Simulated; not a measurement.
# KMnP: projected DOS by orbital

```xyz
6
Lattice="4.2750 0.0000 0.0000 0.0000 4.2750 0.0000 0.0000 0.0000 7.6680" Properties=species:S:1:pos:R:3 pbc="T T T"
K     2.1375    0.0000    4.9382
K     0.0000    2.1375    2.7298
Mn    0.0000    0.0000    0.0000
Mn    2.1375    2.1375    0.0000
P     2.1375    0.0000    1.4416
P     0.0000    2.1375    6.2264
```

Atom numbers follow the list: K1, K2, Mn3, Mn4, P5, P6.

The cell is COD entry 9008331, as deposited and not checked against the literature; nothing was relaxed.

Runs of this kind can end on a higher state of the open shell or of the magnetic order, so this needn't be the ground state of the method.

All numbers below come from an electronic-structure code, DFT, PBE, all-electron LAPW, scalar-relativistic.

Sampling and basis: a Γ-centred 8×8×5 k mesh, Fermi–Dirac smearing of 0.08 eV, basis error target 1 meV/atom, spin-polarised from start moments Mn3 4, Mn4 4 μB, ending with a cell moment of 8.50 μB.

States per eV for one atom of each kind, in 0.4 eV bins named by their centres, from the Fermi level, projected on a minimal set of Löwdin-orthogonalised atomic shells; orbitals are real harmonics on the Cartesian axes, equal curves share a column, and empty bins are left out, as is all above 4.0 eV, near the top of the computed bands.

Mn3 3d:

```
# E all all_up all_dn dz2_up dz2_dn dxz_up=dyz_up dxz_dn=dyz_dn dx2-y2_up dx2-y2_dn dxy_up dxy_dn
-10.3 0.01 0.01 0.00 0.00 0.00 0.00 0.00 0.00 0.00 0.00 0.00
-9.9 0.11 0.08 0.02 0.00 0.00 0.02 0.01 0.04 0.01 0.00 0.00
-9.5 0.06 0.02 0.04 0.00 0.00 0.01 0.01 0.01 0.02 0.00 0.00
-4.7 0.23 0.23 0.00 0.02 0.00 0.04 0.00 0.00 0.00 0.13 0.00
-4.3 0.33 0.33 0.00 0.09 0.00 0.07 0.00 0.04 0.00 0.07 0.00
-3.9 0.73 0.64 0.09 0.11 0.00 0.17 0.02 0.16 0.00 0.03 0.05
-3.5 1.52 1.44 0.08 0.36 0.03 0.27 0.01 0.40 0.00 0.13 0.02
-3.1 1.55 1.52 0.03 0.24 0.00 0.27 0.00 0.25 0.02 0.49 0.00
-2.7 2.25 2.12 0.13 0.81 0.03 0.32 0.03 0.17 0.02 0.50 0.01
-2.3 3.50 2.94 0.56 0.49 0.06 0.77 0.17 0.63 0.09 0.27 0.08
-1.9 0.94 0.75 0.18 0.13 0.01 0.12 0.01 0.27 0.14 0.12 0.01
-1.5 0.17 0.17 0.00 0.00 0.00 0.04 0.00 0.06 0.00 0.03 0.00
-1.1 0.44 0.44 0.00 0.04 0.00 0.04 0.00 0.09 0.00 0.23 0.00
-0.7 0.73 0.73 0.00 0.10 0.00 0.10 0.00 0.12 0.00 0.32 0.00
-0.3 0.97 0.50 0.47 0.06 0.00 0.09 0.05 0.17 0.00 0.10 0.36
0.1 1.17 0.21 0.96 0.02 0.02 0.06 0.25 0.03 0.05 0.04 0.40
0.5 1.53 0.09 1.44 0.00 0.52 0.04 0.27 0.00 0.12 0.01 0.27
0.9 1.54 0.02 1.52 0.00 0.90 0.01 0.17 0.00 0.14 0.00 0.13
1.3 2.01 0.00 2.00 0.00 0.15 0.00 0.55 0.00 0.66 0.00 0.10
1.7 1.44 0.00 1.44 0.00 0.07 0.00 0.33 0.00 0.67 0.00 0.04
2.1 0.92 0.01 0.91 0.00 0.13 0.00 0.17 0.00 0.17 0.00 0.26
2.5 1.19 0.02 1.17 0.00 0.31 0.00 0.15 0.01 0.04 0.00 0.53
2.9 0.29 0.02 0.27 0.00 0.07 0.00 0.05 0.01 0.04 0.00 0.08
3.3 0.21 0.03 0.18 0.00 0.03 0.01 0.03 0.01 0.04 0.00 0.04
3.7 0.06 0.03 0.04 0.00 0.00 0.01 0.01 0.01 0.01 0.00 0.00
```

P5 3p:

```
# E all all_up all_dn pz_up pz_dn px_up=py_up px_dn=py_dn
-10.3 0.01 0.01 0.01 0.00 0.00 0.00 0.00
-9.9 0.02 0.01 0.01 0.01 0.01 0.00 0.00
-4.7 0.36 0.36 0.00 0.05 0.00 0.16 0.00
-4.3 0.58 0.58 0.00 0.18 0.00 0.20 0.00
-3.9 1.15 0.40 0.74 0.16 0.11 0.12 0.32
-3.5 1.49 0.85 0.64 0.31 0.27 0.27 0.18
-3.1 0.98 0.79 0.19 0.16 0.08 0.31 0.06
-2.7 0.90 0.18 0.73 0.12 0.26 0.03 0.23
-2.3 2.69 0.37 2.32 0.28 0.68 0.05 0.82
-1.9 0.92 0.13 0.80 0.05 0.40 0.04 0.20
-1.5 0.12 0.12 0.00 0.01 0.00 0.05 0.00
-1.1 0.29 0.29 0.00 0.05 0.00 0.12 0.00
-0.7 0.62 0.62 0.00 0.17 0.00 0.22 0.00
-0.3 0.72 0.71 0.00 0.34 0.00 0.18 0.00
0.1 0.40 0.39 0.01 0.08 0.01 0.16 0.00
0.5 0.31 0.21 0.10 0.01 0.06 0.10 0.02
0.9 0.13 0.05 0.08 0.00 0.05 0.02 0.01
1.3 0.04 0.00 0.04 0.00 0.01 0.00 0.02
1.7 0.15 0.01 0.14 0.00 0.05 0.00 0.04
2.1 0.27 0.08 0.19 0.04 0.03 0.02 0.08
2.5 0.31 0.07 0.24 0.03 0.03 0.02 0.11
2.9 0.18 0.04 0.14 0.02 0.05 0.01 0.05
3.3 0.18 0.11 0.07 0.05 0.02 0.03 0.02
3.7 0.17 0.14 0.02 0.06 0.01 0.04 0.01
```

K1 4s:

```
# E all all_up all_dn
-10.7 0.02 0.02 0.00
-10.3 0.08 0.04 0.04
-9.9 0.09 0.06 0.03
-9.5 0.04 0.00 0.04
-4.7 0.01 0.01 0.00
-4.3 0.05 0.05 0.00
-3.9 0.09 0.05 0.04
-3.5 0.07 0.03 0.04
-3.1 0.06 0.03 0.03
-2.7 0.10 0.03 0.07
-2.3 0.06 0.02 0.04
-1.9 0.01 0.01 0.01
-1.1 0.01 0.01 0.00
-0.7 0.05 0.05 0.00
-0.3 0.09 0.07 0.02
0.1 0.08 0.01 0.06
0.5 0.04 0.01 0.04
0.9 0.05 0.00 0.05
1.3 0.02 0.00 0.02
1.7 0.21 0.03 0.18
2.1 0.44 0.34 0.10
2.5 0.37 0.28 0.09
2.9 0.37 0.10 0.27
3.3 0.28 0.14 0.14
3.7 0.14 0.12 0.03
```

Mn3 4s:

```
# E all all_up all_dn
-10.7 0.03 0.03 0.00
-10.3 0.19 0.10 0.09
-9.9 0.23 0.12 0.11
-9.5 0.03 0.00 0.02
-4.7 0.18 0.18 0.00
-4.3 0.20 0.20 0.00
-3.9 0.28 0.03 0.24
-3.5 0.19 0.04 0.16
-3.1 0.03 0.01 0.02
-2.7 0.02 0.01 0.02
-2.3 0.06 0.04 0.02
-1.9 0.02 0.02 0.00
-1.1 0.02 0.02 0.00
-0.7 0.04 0.04 0.00
-0.3 0.01 0.01 0.00
0.5 0.01 0.00 0.01
0.9 0.03 0.00 0.03
1.3 0.01 0.00 0.01
1.7 0.08 0.01 0.08
2.1 0.08 0.07 0.02
2.5 0.14 0.12 0.02
2.9 0.12 0.08 0.04
3.3 0.22 0.18 0.04
3.7 0.24 0.23 0.02
```

P5 3s:

```
# E all all_up all_dn
-10.7 0.07 0.07 0.00
-10.3 0.54 0.28 0.25
-9.9 2.09 1.34 0.75
-9.5 1.26 0.26 1.01
-4.7 0.02 0.02 0.00
-4.3 0.05 0.05 0.00
-3.9 0.04 0.01 0.04
-3.5 0.06 0.02 0.05
-3.1 0.01 0.01 0.00
-2.7 0.02 0.02 0.00
-2.3 0.06 0.06 0.01
-1.9 0.02 0.01 0.01
-0.7 0.01 0.01 0.00
-0.3 0.03 0.03 0.00
0.1 0.02 0.01 0.01
0.5 0.01 0.00 0.01
0.9 0.01 0.00 0.01
1.3 0.01 0.00 0.01
1.7 0.06 0.01 0.04
2.1 0.08 0.06 0.02
2.5 0.04 0.02 0.02
2.9 0.05 0.01 0.03
3.3 0.07 0.06 0.01
3.7 0.06 0.05 0.01
```

The run behind this (6 atoms in its input) took 2.1 min (wall time) on 2 threads (processor not recorded). The program was a development build.
